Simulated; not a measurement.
NiI2: the effect of functional

Crystal: NiI2.

```
CELL_PARAMETERS angstrom
1.93294 1.11598 6.50074
-1.93294 1.11598 6.50074
0.00000 -2.23197 6.50074
ATOMIC_POSITIONS crystal
I 0.75000 0.75000 0.75000
I 0.25000 0.25000 0.25000
Ni 0.00000 0.00000 0.00000
```

The cell isn't the ideal one: volume scaled by 0.98.

Alike in all runs:

- Program: an electronic-structure code
- Task: single point
- Potentials or basis: all-electron LAPW, scalar-relativistic
- Basis error allowed: 0.002 eV/atom
- k mesh: 8 × 8 × 8
- Occupations: fermi-dirac, width 0.05 eV
- Spin: collinear spin, ferromagnetic start
- Starting moments: [0.0, 0.0, 1.0] μB

```tsv
functional	cutoff	gap on the mesh (eV)	pressure (GPa)	moment (μB)	largest force (eV/Å)
LDA	228 eV (chosen from the basis error)	none	-5.1	1.69	1.11
PBEsol	228 eV (chosen from the basis error)	?	?	?	?
r2SCAN	227 eV (chosen from the basis error)	0.75	1.1	2.00	0.68
```

Task: What does the run with functional PBEsol give?

Result: gap on the mesh none; pressure -2.8 GPa; moment 1.89 μB; largest force 0.95 eV/Å.

Caveats: semilocal functionals often make such compounds metallic where correlation or magnetic order opens a gap, which also shifts bond lengths (some runs); forces of over 1 eV/Å show positions far from the minimum, so gaps and moduli don't describe the material at rest (some runs); spin-orbit coupling is left out, which moves the levels of the heavy elements (some runs).

A k mesh can miss the band edges.

A gap of «none» marks a metal or a gap under the smearing width.

Wall-clock times with 3 atoms in the input: LDA single point, 25 s; PBEsol single point, 27 s; r2SCAN single point, 33 s. They ran on 4 threads of AMD EPYC 7R43 (Zen 3). Launch command: `dft run input.yaml --threads 4 --pin off --max-ram 12288MiB --backend cpu --events-out ev --progress --plain --runs-dir out`. The times give a sense of scale, and aren't a controlled comparison. The hosts were shared, and the program was a development build.
